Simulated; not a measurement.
Space group Pm-3m (No. 221). a = 3.593 Å, b = 3.593 Å, c = 3.593 Å, α = 90.00°, β = 90.00°, γ = 90.00°
```
atom site symmetry x y z
  Fe    3c    4/mm.m  0.0000  0.5000  0.5000
  Ni    1a m-3m  0.0000  0.0000  0.0000
```

Equation of state of this Fe₃Ni structure (not necessarily the ground state), with shape and atoms relaxed at each volume where symmetry leaves them free. It has no gap at any of these volumes. Computed with an electronic-structure code, DFT PBE, scalar-relativistic, plane waves, PAW.

Cutoff 420 eV; k points 12×12×12 on the computed 4-atom cell (Γ-centred); Gaussian smearing, width 0.10 eV; collinear spin.

| V (Å³/atom) | E − E(largest V) (meV/atom) | P (GPa) |
| --- | --- | --- |
| 10.204 | 13.27 | 17.96 |
| 10.552 | -17.59 | 10.82 |
| 10.899 | -34.77 | 5.65 |
| 11.247 | -45.35 | 3.76 |
| 11.595 | -49.81 | -0.02 |
| 11.943 | -44.90 | -4.37 |
| 12.291 | -31.19 | -8.34 |
| 12.755 | 0.00 | -13.02 |

Question: Does one Birch–Murnaghan curve describe these points?

Answer: Not well: the fit leaves 1.02 meV/atom rms, which suggests a change of structure or state along the series.

Only parallel moments were tried here.

Cost: 8 runs of about 1.9 core-minutes in all, on AMD EPYC 9R45 (Zen 5) (shared hosts).